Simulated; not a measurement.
**One atom moved over a plane in CSO**

The calculation used DFT PBE+D3(BJ), scalar-relativistic, plane waves, PAW. The runs took a 420 eV cutoff, a Γ-centred 6×6×6 mesh and Gaussian smearing (0.05 eV). No spin polarisation. Energies are free energies at this smearing, counted from the undisturbed cell; pressure is positive in compression.

Zero of the scan (as given, not relaxed at this level; it stands at -0.6 GPa, and it needn't be the usual structure):

```
C S O
1.0
     3.29399    1.90179    2.02352
    -3.29399    1.90179    2.02352
     0.00000   -3.80357    2.02352
C S O
1 1 1
Direct
  0.79770 0.79770 0.79770
  0.54100 0.54100 0.54100
  0.99149 0.99149 0.99149
```

Atom 2 (S) is moved by p along (0.707, 0.707, 0.000) and q along (0.000, 0.000, 1.000) (Å), all else fixed. Points are written (p, q).

Energy above the undisturbed cell in eV/cell (a dash: not computed):

| p \ q | -0.600 | -0.300 | 0.000 | 0.300 | 0.600 |
| --- | --- | --- | --- | --- | --- |
| -0.600 | 3.30 | 1.88 | 0.50 | 1.49 | 11.86 |
| -0.300 | 2.97 | 1.34 | 0.09 | 3.10 | 24.20 |
| 0.000 | 2.84 | 1.16 | 0.00 | 4.05 | 31.00 |
| 0.300 | 2.98 | 1.34 | 0.09 | 3.10 | 24.20 |
| 0.600 | 3.33 | 1.86 | 0.47 | 1.47 | 11.85 |

Pressure in GPa:

```csv
p \ q,-0.600,-0.300,0.000,0.300,0.600
-0.600,-9.4,-9.8,-4.7,14.1,62.6
-0.300,-10.2,-9.9,-1.9,26.2,102.2
0.000,-10.5,-9.8,-0.6,31.7,120.3
0.300,-10.2,-9.9,-1.9,26.2,102.2
0.600,-9.4,-9.9,-4.8,14.0,62.5
```

Gap on the k-mesh in eV:

| p \ q | -0.600 | -0.300 | 0.000 | 0.300 | 0.600 |
| --- | --- | --- | --- | --- | --- |
| -0.600 | 0.26 | 1.42 | 2.90 | 4.05 | 4.29 |
| -0.300 | 0.95 | 2.55 | 4.16 | 5.23 | 4.84 |
| 0.000 | 1.33 | 3.44 | 4.92 | 5.63 | 4.89 |
| 0.300 | 0.90 | 2.69 | 4.35 | 5.29 | 4.85 |
| 0.600 | 0.31 | 1.74 | 3.26 | 4.42 | 4.35 |

Timing: 25 of the runs behind this (PBE+D3(BJ) single point; inputs of 3 atoms) needed 1.1 to 5 s of wall time each (median 3.4 s), on one thread (processor not recorded). Launch command: `dft run input.yaml --threads 1 --pin off --max-ram 1228MiB --backend cpu --events-out ev --progress --plain --runs-dir out`. The program was a development build.
